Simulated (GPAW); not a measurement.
Crystal: AlN.

```xyz
4
Lattice="3.1130 0.0000 0.0000 -1.5565 2.6959 0.0000 0.0000 0.0000 4.9810" Properties=species:S:1:pos:R:3 pbc="T T T"
Al    1.5565    0.8986    2.4905
Al    0.0000    1.7973    0.0000
N     1.5565    0.8986    4.3833
N     0.0000    1.7973    1.8928
```

* Program: GPAW 26.7.0
* Task: relaxation of cell and atoms
* Functional: BLYP
* Potentials or basis: PAW data sets generated in the run's folder for this functional
* Cutoff: 800 eV
* Basis: pw
* k mesh: 7 × 7 × 5
* Occupations: fermi-dirac, width 0.05 eV
* Spin: no spin polarisation

At the start: pressure 6.9 GPa; volume 10.45 Å³/atom.

Question: Where does the relaxation end?

Answer: Over 6 steps the energy falls by 9.1 meV/atom and the volume is 10.81 Å³/atom (+3.5 %); space group P6_3mc (No. 186, to 0.05 Å).

Step by step:
```tsv
step	energy change (eV)	largest force (eV/Å)	pressure (GPa)	volume (Å³)
1	0.0000	0.1160	6.88	41.80
2	-0.0094	0.0615	5.82	42.00
3	-0.0343	0.1041	0.87	43.03
4	-0.0357	0.0816	0.29	43.16
5	-0.0365	0.0246	-0.13	43.26
6	-0.0366	0.0045	-0.08	43.25
```

Final structure:
```
Al N
1.0
     3.14558    0.00000    0.00000
    -1.57279    2.72415    0.00000
     0.00000    0.00000    5.04724
Al N
2 2
Direct
  0.66667 0.33333 0.49945
  0.33333 0.66667 0.99945
  0.66667 0.33333 0.88053
  0.33333 0.66667 0.38053
```

Caveat: the real-space grid changes only in steps as the cell moves.

The BLYP cell relaxation behind this (4 atoms in its input) took 2.3 min of wall time on one thread of Arm Neoverse V1. The host was shared, so the time is rough.
